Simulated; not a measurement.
LaAl3Cu:

```
CELL_PARAMETERS angstrom
-2.13993 2.13993 5.33419
2.13993 -2.13993 5.33419
2.13993 2.13993 -5.33419
ATOMIC_POSITIONS crystal
La 0.99719 0.99719 0.00000
Cu 0.63082 0.63082 0.00000
Al 0.74655 0.24655 0.50000
Al 0.24655 0.74655 0.50000
Al 0.40289 0.40289 0.00000
```

The cell comes from a database or a generator and needn't be the stable form of this composition.

- Program: an electronic-structure code
- Task: single point
- Functional: PBE
- Potentials or basis: built-in PAW
- Cutoff: 420 eV (not typed: the program's choice for these potentials)
- k mesh: 9 × 9 × 9
- Occupations: fermi-dirac, width 0.05 eV
- Spin: no spin polarisation

On this cell: pressure 1.1 GPa; largest force 0.047 eV/Å; band gap on the k mesh none (metal or under the smearing width).

The same run follows on a disturbed copy (atoms moved at random, drawn with an rms of 0.05 Å):

```xyz
5
Lattice="-2.1399 2.1399 5.3342 2.1399 -2.1399 5.3342 2.1399 2.1399 -5.3342" Properties=species:S:1:pos:R:3 pbc="T T T"
La   -0.0305   -0.0172   10.6007
Cu    0.0170   -0.0004    6.7484
Al    0.0448    2.1199    2.6849
Al    2.1544    0.0292    2.6192
Al    0.0163   -0.0608    4.3032
```

What changes?

The energy (extrapolated to zero smearing) moves by +6.7 meV/atom; pressure 1.3 GPa; largest force 0.414 eV/Å; band gap on the k mesh none (metal or under the smearing width).

Forces on the atoms (eV/Å):
```
La   0.327 -0.087  0.238
Cu   0.076  0.121 -0.115
Al  -0.225 -0.080 -0.335
Al  -0.017 -0.226  0.078
Al  -0.162  0.273  0.134
```

Stress tensor (GPa, compression positive):
```
 1.07 -0.07  0.09
-0.07  1.87 -0.10
 0.09 -0.10  0.88
```

Run times: of two timed runs behind this (PBE single point; inputs of 5 atoms), the shorter took 16 s of wall time and the longer 52 s, on 2 threads of Arm Neoverse V1. Launch command: `dft run input.yaml --threads 2 --pin off --max-ram 5120MiB --backend cpu --events-out ev --progress --plain --runs-dir out`. The hosts were shared, so the times are rough. The program was a development build.
